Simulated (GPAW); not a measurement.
Runs of GPAW 26.7.0 on GaAs. It takes space group P6_3mc (No. 186, hexagonal). Conventional cell: a = 3.994 Å, b = 3.994 Å, c = 6.586 Å, α = 90.00°, β = 90.00°, γ = 120.00°. As (site symmetry 3m) has 4 Ga at 2.45 to 2.46 Å as nearest neighbours. Around Ga (site symmetry 3m) lie 4 As at 2.45 to 2.46 Å. Measurements of this composition are mostly on another form, of space group No. 216.

```csv
task,level,potentials or basis,spin,cell,cutoff (eV),band path,band points,optimizer,fmax,max steps,grid spacing,gap on the mesh (eV),pressure (GPa),largest force (eV/Å)
band structure,PBE,"GPAW PAW data sets (gpaw-data 1.2.1), lcao:dzp",off,as given,-,"GMKGALHA,LM,KH",60,-,-,-,0.2 Å,(a),-,0.03
relaxation of cell and atoms,r2SCAN+D4,"GPAW PAW data sets (gpaw-data 1.2.1), pw",off,relaxed to 20 GPa,600,-,-,LBFGS,0.02 eV/Å,40,-,1.42,20.0,0.02
band structure,RPBE,"the program's PAW data sets (release 1.2.1) made for this functional, pw","SOC, no magnetisation",as given,600,"GMKGALHA,LM,KH",80,-,-,-,-,(b),5.7,0.03
band structure,PBEint,"PAW data sets generated in the run's folder for this functional, pw","SOC, no magnetisation",as given,600,"GMKGALHA,LM,KH",80,-,-,-,-,0.42,1.7,0.02
```

Alike in all rows: k mesh 6 × 6 × 3; smearing fermi-dirac 0.05 eV.

Fill in the values left out.

(a) 0.51; (b) 0.54.

Caveats: spin-orbit coupling was added after a scalar SCF, so levels and gaps hold it while energy, forces, pressure and moments don't (some runs); this program's spin-orbit splittings come out too wide for heavy elements (some runs); the real-space grid adds noise to forces (some runs); the basis of atomic orbitals isn't converged, which shifts pressures, moduli and gaps (some runs); the real-space grid changes only in steps as the cell moves (some runs); the PAW data sets were made with another functional, which shifts forces and pressure a little (some runs).

A k mesh can miss the band edges, and rows without SOC leave out spin-orbit coupling on As, Ga.

Wall time of the runs with 4 atoms in the input: PBE band structure, 51 s; RPBE band structure, 61 s; PBEint band structure, 75 s; r2SCAN+D4 cell relaxation, 7.2 min. They ran on one thread of AMD EPYC 7R43 (Zen 3) or Arm Neoverse V2. This isn't a like-for-like benchmark. The hosts were shared, so the times are rough.
